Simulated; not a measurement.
## AgBr across functionals

```
Ag Br
1.0
     0.00000    2.88605    2.88605
     2.88605    0.00000    2.88605
     2.88605    2.88605    0.00000
Ag Br
1 1
Cartesian
  2.8861 2.8861 2.8861
  0.0000 0.0000 0.0000
```

Atom numbers follow the list: Ag1, Br2.

The cell is COD entry 9011682, as deposited and not checked against the literature; nothing was relaxed.

One fixed cell is solved with several functionals by full-potential LAPW, scalar-relativistically. A positive pressure means that the functional wants a larger cell.

Sampling and basis: a Γ-centred 7×7×7 k mesh, Fermi–Dirac smearing of 0.03 eV, basis error target 0.5 meV/atom, no spin polarisation.

Gaps under 0.4 eV may close at points that the mesh misses.

**Question.** One of the runs gave P (GPa) = -4.83, gap over the k mesh and a high-symmetry path (eV) = 0.38, lowest level at Γ above −25 eV, from the valence-band top or, without a gap, the Fermi level (eV) = -15.04. Which setting was it?
A. PBE
B. r²SCAN
C. PBEsol
D. LDA

**Answer.** D. The full set:
```tsv
setting	P (GPa)	gap over the k mesh and a high-symmetry path (eV)	lowest level at Γ above −25 eV, from the valence-band top or, without a gap, the Fermi level (eV)
PBE	1.52	0.68	-14.98
LDA	-4.83	0.38	-15.04
PBEsol	-2.33	0.51	-15.01
r²SCAN	0.31	1.30	-15.46
```

Timing: 4 timed runs behind this (inputs of 2 atoms) took 4.1 to 11 s of wall time each, on one thread of Intel Xeon 6975P-C (Granite Rapids), where recorded. Launch command of the longest: `dft run input.yaml --threads 1 --pin off --max-ram 3072MiB --backend cpu --events-out ev --progress --plain --runs-dir out`. Some hosts were shared, so the times are rough. The program was a development build.
